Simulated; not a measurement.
A plane-wave DFT run (scalar-relativistic PAW potentials unless the input names others): input and command.

```yaml
crystal:
  lattice:
    - [0.0, 2.5504521294, 2.5504521294]
    - [2.5504521294, 0.0, 2.5504521294]
    - [2.5504521294, 2.5504521294, 0.0]
  atoms:
    - { symbol: "Y", position: [0.0, 0.0, 0.0] }
basis:
  ecutwfc: 500
kpoints:
  mp_grid: { grid: [14, 14, 14] }
hamiltonian:
  xc: r2scan
scf:
  max_iter: 80
output:
  forces: true
  eigenvalues: true
  stress: true
```

```bash
dft run input.yaml --threads 1 --pin off --max-ram 2560MiB --backend cpu --events-out ev --progress --plain --runs-dir out
```

Q: What will the program do with this input?

A: The program refuses it, because of no occupation method (scf.occupations: {"method": "gaussian", "width": 0.1} → not typed). With the sound run's settings it is accepted.

Abridged log:
```
Error: YAML parse error: `scf.occupations.method` is required: fixed only where the cell keeps a band gap throughout the run, explicit beside scf.occupations.values (under evaluate: without them), else a smearing such as fermi_dirac (scf.occupations.width is optional; its entry in the input reference gives the default)
```